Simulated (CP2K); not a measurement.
Crystal: Ni.

```xyz
1
Lattice="2.4573 0.0000 0.0000 1.2286 2.1281 0.0000 1.2286 0.7094 2.0064" Properties=species:S:1:pos:R:3 pbc="T T T"
Ni    0.0000    0.0000    0.0000
```

Base run:

- Program: CP2K 2026.2
- Functional: AM05
- Potentials or basis: GTH_POTENTIALS Ni GTH-PBE-q18; TZVP-MOLOPT-SR-GTH basis
- Density cutoff: 13606 eV
- k mesh: 13 × 13 × 13
- Occupations: fermi-dirac, width 0.05 eV
- Spin: collinear spin, ferromagnetic start
- Starting moments: [1.0] μB

Its results: pressure -3.2 GPa.

Task: After a change of settings the same cell gave: pressure 515.0 GPa. Which change was it?
A. functional from AM05 to PBEsol
B. functional from AM05 to PBE
C. functional from AM05 to LDA
D. functional from AM05 to BEEF-vdW

Result: D.

Caveats: the potentials were made for another functional, which shifts forces and pressure; the basis of atomic orbitals isn't converged, which shifts pressures, moduli and gaps; the pressure on the cell as given is tens of GPa (some runs).

Time and hardware: 7 timed runs behind this needed 2.8 to 6.4 min of wall time each (median 3.6 min), on one thread of Arm Neoverse V2. Launch command: `OMP_NUM_THREADS=1 cp2k.psmp -i ni_charges.inp -o ni_charges.out`. The hosts were shared with other jobs.
